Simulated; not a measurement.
The system is KMnF3.

```xyz
5
Lattice="4.1893 0.0000 0.0000 0.0000 4.1893 0.0000 0.0000 0.0000 4.1893" Properties=species:S:1:pos:R:3 pbc="T T T"
Mn    0.0000    0.0000    0.0000
K     2.0947    2.0947    2.0947
F     0.0000    0.0000    2.0947
F     0.0000    2.0947    0.0000
F     2.0947    0.0000    0.0000
```

Base run:

* Program: an electronic-structure code
* Functional: r2SCAN
* Potentials or basis: built-in PAW
* Cutoff: 500 eV (not typed: the program's choice for these potentials)
* k mesh: 6 × 6 × 6
* Occupations: fermi-dirac, width 0.05 eV
* Spin: collinear spin, ferromagnetic start
* Starting moments: [4.0, 0.0, 0.0, 0.0, 0.0] μB

Its results: band gap on the k mesh 2.02 eV, indirect (least direct gap 3.43 eV); pressure -0.1 GPa; net moment 5.00 μB per cell; site moments Mn +4.23; K -0.00; F +0.07 μB.

**Question.** The run is repeated on the same cell with these changes: functional from r2SCAN to LDA; cutoff from 500 eV (not typed: the program's choice for these potentials) to 420 eV (not typed: the program's choice for these potentials). What comes out?

**Answer.** Band gap on the k mesh 0.89 eV, indirect (least direct gap 1.65 eV); pressure -4.7 GPa; net moment 5.00 μB per cell; site moments Mn +4.13; K +0.00; F +0.08 μB.

r2SCAN gives the wider gap, since meta-GGAs in the generalised Kohn-Sham scheme recover part of the derivative discontinuity.

Caveats: a cell with one magnetic atom can't hold antiferromagnetic order, which such compounds often take; the PAW data sets come from PBE, with cores solved anew for the run's functional, which leaves a small shift of forces and pressure; the magnetic or orbital state may not be the lowest (some runs).

Wall-clock times with 5 atoms in the input: LDA band structure, 3.2 s; r2SCAN band structure, 5.4 s. They ran on 2 threads of AMD EPYC 9R45 (Zen 5). Launch command: `dft run input.yaml --threads 2 --pin off --max-ram 5632MiB --backend cpu --events-out ev --progress --plain --runs-dir out`. Each time covers all that its run computed. The hosts were shared with other jobs. The program was a development build.
